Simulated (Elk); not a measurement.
## Ti: levels along high-symmetry lines

```
Ti
1.0
     2.93573    0.00000    0.00000
    -1.46787    2.54242    0.00000
     0.00000    0.00000    4.64086
Ti
2
Direct
  0.33333 0.66667 0.25000
  0.66667 0.33333 0.75000
```

Atoms are numbered in the order listed.

The cell is the one relaxed in the Materials Project (mp-46), not relaxed further here; entries there can be hypothetical.

Computed with Elk 11.2.3 with local patches, DFT, PBE, all-electron APW+lo, Dirac cores, scalar-relativistic bands with second-variational spin-orbit coupling.

Settings: a Γ-centred 13×13×7 k mesh, Fermi–Dirac smearing of 0.0816 eV, R·Kmax = 8 on the mean sphere radius, lmax = 10, no spin polarisation; no run of a second program bears this one out, and levels, gaps and moments can depend on Elk's basis and start; second-variational spin–orbit splittings of p shells run somewhat low.

Points in fractions of the reciprocal vectors of this cell: Γ (0, 0, 0), M (0.5, 0, 0), K (0.333, 0.333, 0), A (0, 0, 0.5), L (0.5, 0, 0.5), H (0.333, 0.333, 0.5). The path joins them by straight lines in the order Γ–M–K–Γ–A–L–H–A–L; legs that retrace an earlier one aren't tabulated. Energies are in eV from the Fermi level.

Is there a gap?

none: bands cross the Fermi level, a metal.

List the levels between -20 and 10 eV at the symmetry points.


Γ: -6.19 (×2), -2.68 (×2), 0.77 (×2), 0.79 (×2), 0.81 (×2), 0.92 (×2), 1.28 (×2), 1.32 (×2), 1.64 (×2), 1.66 (×2), 3.18 (×2), 3.20 (×2), 8.36 (×2)
M: -2.34 (×2), -2.16 (×2), -1.84 (×2), -0.63 (×2), 0.49 (×2), 0.65 (×2), 1.21 (×2), 3.37 (×2), 3.60 (×2), 3.62 (×2), 4.40 (×2), 5.44 (×2), 9.42 (×2), 9.48 (×2)
K: -1.69 (×2), -1.40 (×2), -1.38 (×2), -1.30 (×2), 0.24 (×2), 0.25 (×2), 1.53 (×2), 3.09 (×2), 3.11 (×2), 3.35 (×2), 6.00 (×2), 6.41 (×2), 6.41 (×2)
A: -4.33 (×4), 0.11 (×4), 0.68 (×4), 0.71 (×4), 2.83 (×4), 2.84 (×4)
L: -2.54 (×4), -0.80 (×4), 1.34 (×4), 1.75 (×4), 3.51 (×4), 3.83 (×4), 8.57 (×4)
H: -1.25 (×2), -1.24 (×2), -1.07 (×2), -1.06 (×2), -0.22 (×2), -0.21 (×2), 1.69 (×2), 1.71 (×2), 3.18 (×2), 3.19 (×2), 6.78 (×2), 6.78 (×2), 8.28 (×2), 8.29 (×2), 9.59 (×2), 9.60 (×2)

Cost: the Elk run behind this (2 atoms in its input) took 4.2 min on one thread (processor not recorded).
